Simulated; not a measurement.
## Si2Ni under changes of volume

One of the cells (13.166 Å³/atom); the others are scaled copies at fixed shape and fractional positions:

```
CELL_PARAMETERS angstrom
0.00000 2.70300 2.70300
2.70300 0.00000 2.70300
2.70300 2.70300 0.00000
ATOMIC_POSITIONS crystal
Ni 0.00000 0.00000 0.00000
Si 0.75000 0.75000 0.75000
Si 0.25000 0.25000 0.25000
```

| Property | Result |
| --- | --- |
| Program | unnamed code |
| Functional | r2SCAN |
| Potentials or basis | all-electron LAPW, scalar-relativistic |
| Cutoff | 269 eV (chosen from the basis error) |
| Basis error allowed | 0.002 eV/atom |
| k mesh | 9 × 9 × 9 |
| Occupations | fermi-dirac, width 0.05 eV |
| Spin | collinear spin, ferromagnetic start |
| Starting moments | [1.0, 0.0, 0.0] μB |

```csv
volume (Å³/atom),energy over the lowest point (meV/atom),pressure (GPa)
12.376,16.63,9.0
12.639,5.34,5.0
12.902,?,?
13.166,0.00,-1.5
13.429,4.63,-4.2
13.692,13.56,-6.8
13.956,26.41,-9.0
```

What does the run at 12.902 Å³/atom give?

Energy over the lowest point 0.06 meV/atom; pressure 1.6 GPa.

Worked out: A Birch-Murnaghan fit of order 3 (a polynomial in V^(-2/3)) to the other rows has its minimum at 13.04 Å³/atom with B0 = V·E''(V) = 151 GPa and B' = 4.4. It gives 0.02 meV/atom at 12.902 Å³/atom, against the run's 0.06, and -dE/dV = 1.6 GPa, against 1.6.

Energies are extrapolated to zero smearing.

Caveats: the starting moments weren't kept.

Time and hardware: 7 timed runs behind this (r2SCAN single point; inputs of 3 atoms) needed 16 to 19 s of wall time each (median 16 s), on 4 threads of Arm Neoverse V1. Launch command: `dft run input.yaml --threads 4 --pin off --max-ram 12288MiB --backend cpu --events-out ev --progress --plain --runs-dir out`. The hosts were shared, and the program was a development build.
